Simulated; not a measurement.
Zr₃Cu₄Si₂: reading a single point

```
CELL_PARAMETERS angstrom
3.17460 5.49857 0.00000
-3.17460 5.49857 0.00000
0.00000 0.00000 3.96576
ATOMIC_POSITIONS crystal
Cu 0.00000 0.00000 0.50000
Cu 0.24900 0.75100 0.00000
Cu 0.75100 0.00000 0.00000
Cu 0.00000 0.24900 0.00000
Si 0.33330 0.33340 0.00000
Si 0.66670 0.66660 0.00000
Zr 0.58000 0.42000 0.50000
Zr 0.42000 0.00000 0.50000
Zr 0.00000 0.58000 0.50000
```

Level: PBE, no spin polarisation; 420 eV; 6×6×9 Γ-centred mesh; fermi-dirac occupations (width 0.1 eV); the program, fixed geometry.

**Question.** Which element gives electrons and which takes them?

**Answer.** Bader charges in e: Zr +1.38, Cu -0.58 to -0.45, Si -1.10. In the mean Zr gives up most and Si takes most.

**Question.** Is the cell too large or too small?

**Answer.** The pressure is 2.8 GPa (compression positive), so with the atoms held at these fractions the cell would first expand.

**Question.** Is it stable against the elements?

**Answer.** -0.54 eV an atom against the elements' usual phases (free molecules for gases, crystals otherwise, with no correction for O₂ or N₂), so it is bound against them; other compounds may still compete. Relaxing would lower it.

**Question.** Metal or insulator?

**Answer.** It is a metal, with about 3 states/eV a cell as the mean within 0.25 eV of the Fermi level, mostly Zr d (65 %) and Cu d (13 %).

**Question.** Which atom feels the largest force, and which way?

**Answer.** The largest is on Zr8 (and as large on other atoms): 0.44 eV/Å, components (-0.22, -0.38, 0.00). It makes 0° with the line to a nearest neighbour, Cu1 at 2.67 Å, pointing towards it.

Origin: a database entry at a rescaled volume.

The run behind this (9 atoms in its input) took 2.5 min of wall time on one thread (processor not recorded). The program was a development build.
